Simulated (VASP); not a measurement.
Set up this calculation in VASP 6.6.1, as the native input.

```
Task                   : single point
Functional             : PBE
Potentials or basis    : VASP PAW PBE potentials, release 64 (Ge_d, Mg_pv)
Cutoff                 : 520 eV
k mesh                 : 7 × 7 × 7
Occupations            : gaussian, width 0.05 eV
Spin                   : no spin polarisation
Further INCAR settings : ALGO = Normal; EDIFF = 1e-06
```

The structure of Mg2Ge lies in POSCAR:

```
Mg2Ge
4.5099
    0.000000000000      0.707111022417      0.707111022417
    0.707111022417      0.000000000000      0.707111022417
    0.707111022417      0.707111022417      0.000000000000
Ge Mg
1 2
Direct
    0.0000000000      0.0000000000      0.0000000000
    0.7500000000      0.7500000000      0.7500000000
    0.2500000000      0.2500000000      0.2500000000
```

The input as run:

INCAR

```
PREC = Accurate ; ENCUT = 520
EDIFF = 1E-6 ; ISMEAR = 0
SIGMA = 0.05 ; LREAL = F
LASPH = T ; NELM = 60
ALGO = Normal ; ISIF = 2
LWAVE = F ; LCHARG = T
GGA = PE ; LELF = T
LVHAR = T
```

KPOINTS

```
regular mesh
0
Gamma
  7 7 7
```

Potentials or basis: VASP PAW PBE potentials, release 64 (Ge_d, Mg_pv).

Command:

```console
$ cat potpaw_PBE.64/Ge_d/POTCAR potpaw_PBE.64/Mg_pv/POTCAR > POTCAR
$ mpirun -np 1 vasp_std > vasp.out
```

It gave:

```json
{"Pressure": "1.0 GPa", "Band gap on the k mesh": "0.28 eV, indirect (least direct gap 1.06 eV)"}
```

Caveat: an odd mesh through Γ misses points on the zone boundary, where band edges often lie.

It took 21 s on 1 thread of Intel(R) Xeon(R) Platinum 8259CL CPU @ 2.50GHz (Skylake/Cascade Lake) (shared host), peak memory 0.2 GiB.
